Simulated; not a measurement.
An input and the part of its output that reports the observables at the nuclei.

The start is a structure deposited in the COD.

```yaml
crystal:
  lattice:
    - [-3.435, 3.435, 6.671]
    - [3.435, -3.435, 6.671]
    - [3.435, 3.435, -6.671]
  atoms:
    - { symbol: Ca, position: [0.7015, 0.7015, 0.0] }
    - { symbol: Ca, position: [0.2985, 0.2985, 0.0] }
    - { symbol: Al, position: [0.0, 0.0, 0.0] }
    - { symbol: H, position: [0.378, 0.129, 0.405] }
    - { symbol: H, position: [0.129, 0.724, 0.751] }
    - { symbol: H, position: [0.724, 0.973, 0.595] }
    - { symbol: H, position: [0.973, 0.378, 0.249] }
    - { symbol: H, position: [0.622, 0.871, 0.595] }
    - { symbol: H, position: [0.871, 0.276, 0.249] }
    - { symbol: H, position: [0.276, 0.027, 0.405] }
    - { symbol: H, position: [0.027, 0.622, 0.751] }
    - { symbol: S, position: [0.75, 0.25, 0.5] }
    - { symbol: S, position: [0.25, 0.75, 0.5] }
    - { symbol: Cl, position: [0.5, 0.5, 0.0] }
    - { symbol: O, position: [0.7494, 0.0231, 0.4007] }
    - { symbol: O, position: [0.0231, 0.6224, 0.2737] }
    - { symbol: O, position: [0.6224, 0.3487, 0.5993] }
    - { symbol: O, position: [0.3487, 0.7494, 0.7263] }
    - { symbol: O, position: [0.2506, 0.9769, 0.5993] }
    - { symbol: O, position: [0.9769, 0.3776, 0.7263] }
    - { symbol: O, position: [0.3776, 0.6513, 0.4007] }
    - { symbol: O, position: [0.6513, 0.2506, 0.2737] }
    - { symbol: O, position: [0.2727, 0.0594, 0.3321] }
    - { symbol: O, position: [0.0594, 0.7273, 0.7867] }
    - { symbol: O, position: [0.7273, 0.9406, 0.6679] }
    - { symbol: O, position: [0.9406, 0.2727, 0.2133] }
    - { symbol: F, position: [0.8688, 0.8688, 0.0] }
    - { symbol: F, position: [0.1312, 0.1312, 0.0] }
kpoints:
  mp_grid: { grid: [5, 5, 5] }
scf:
  occupations: { method: fermi_dirac, width: 0.02 }
hamiltonian:
  xc: pbe
  pseudopotentials: { kind: paw }
output:
  forces: true
  stress: true
  populations: true
  efg:
    quadrupole_moments_barn:
      Ca: -0.0408
      Al: 0.1466
      H: 0.00285783
      S: -0.0694
      Cl: -0.08112
      O: -0.02558
    contact_densities: true
  write_density: true
  write_potential: true
  elf: true
  volumetric_format: npy
relax:
  f_tol: 0.02
  max_steps: 60
```

```sh
dft run input.yaml --threads 1 --pin off --max-ram 3072MiB --backend cpu --events-out ev --progress --plain --runs-dir out
```

The run relaxes the ions first, and the block belongs to the relaxed positions.

Of the output, the block on the nuclei alone is shown; the set-up, the SCF iterations, energies, forces and stress are cut. One atom of each set with nearly equal values is shown.

```
--- PAW observables at the nuclei: V_zz in 10²¹ V/m², potentials from the cell's mean, atoms counted from 1 ---
  atom   1  Ca V_zz =    -0.227862   η = 0.0000   by run symmetry: allowed   C_q = +0.2248 MHz
            electrostatic potential = -2211.196771 V   contact ρ = 41252.727742 e/Å³
  atom   3  Al V_zz =    -1.042327   η = 0.0000   by run symmetry: allowed   C_q = -3.6948 MHz
            electrostatic potential = -1223.955723 V   contact ρ = 10077.310390 e/Å³
  atom   4  H  V_zz =    +3.277398   η = 0.1272   by run symmetry: allowed   C_q = +0.2265 MHz
            electrostatic potential = -35.560155 V   contact ρ = 2.803546 e/Å³
  atom  12  S  V_zz =    +0.095344   η = 0.0000   by run symmetry: allowed   C_q = -0.1600 MHz
            electrostatic potential = -1622.642401 V   contact ρ = 19755.074568 e/Å³
  atom  14  Cl V_zz =    +4.472672   η = 0.0000   by run symmetry: allowed   C_q = -8.7730 MHz
            electrostatic potential = -1774.258823 V   contact ρ = 24092.832910 e/Å³
  atom  15  O  V_zz =   +13.705495   η = 0.1284   by run symmetry: allowed   C_q = -8.4771 MHz
            electrostatic potential = -618.119895 V   contact ρ = 2157.686336 e/Å³
  atom  23  O  V_zz =   -14.674811   η = 0.5839   by run symmetry: allowed   C_q = +9.0767 MHz
            electrostatic potential = -617.213852 V   contact ρ = 2153.306473 e/Å³
  atom  27  F  V_zz =    +7.961796   η = 0.0000   by run symmetry: allowed
            electrostatic potential = -734.778605 V   contact ρ = 3125.942729 e/Å³
```

The relaxation (8 steps) took 4.9 min of wall time (4.9 min of CPU time) and 0.99 GiB at its peak, on 1 thread of Arm Neoverse V2 (aarch64; 8 cores open to the job, memory cap 3.0 GiB, no GPU), a shared host with a load of 0.7 a core.

The lattice is static: at room temperature water may turn and average the couplings of its hydrogen. The entry's hydrogen positions were far off; the other atoms hardly move on relaxation.
